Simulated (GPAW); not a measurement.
The system is Cr.

```xyz
2
Lattice="2.7140 0.0000 0.0000 -1.3570 2.3504 0.0000 0.0000 0.0000 4.4100" Properties=species:S:1:pos:R:3 pbc="T T T"
Cr    1.3570    0.7835    3.3075
Cr    0.0000    1.5669    1.1025
```

This isn't the form of Cr at room conditions, which is bcc.

Base run:

```yaml
Program: GPAW 26.7.0
Functional: PBEsol
Potentials_or_basis: PAW data sets generated in the run's folder for this functional
Cutoff: 600 eV
Basis: pw
k_mesh: 10 × 10 × 5
Occupations: fermi-dirac, width 0.05 eV
Spin: collinear spin, ferromagnetic start
Starting_moments: "[3.0, 3.0] μB"
Hubbard_terms: Cr d U = 2 eV
```

Its results: pressure 12.6 GPa; net moment 6.62 μB per cell; site moments Cr +2.94 μB.

The run is repeated on the same cell with these changes: hubbard terms from Cr d U = 2 eV to Cr d U = 6 eV. What comes out?

Pressure 53.0 GPa; net moment 9.47 μB per cell; site moments Cr +4.06 μB.

Caveats: the U is typed as a test and isn't derived for this compound; the pressure on the cell as given is tens of GPa (some runs).

Not every run made on this cell is shown here.

Timing: of two timed runs behind this (PBEsol+U band structure; inputs of 2 atoms), the shorter needed 48 s of wall time and the longer 58 s, on one thread of AMD EPYC 7R43 (Zen 3). The hosts were shared, so the times are rough.
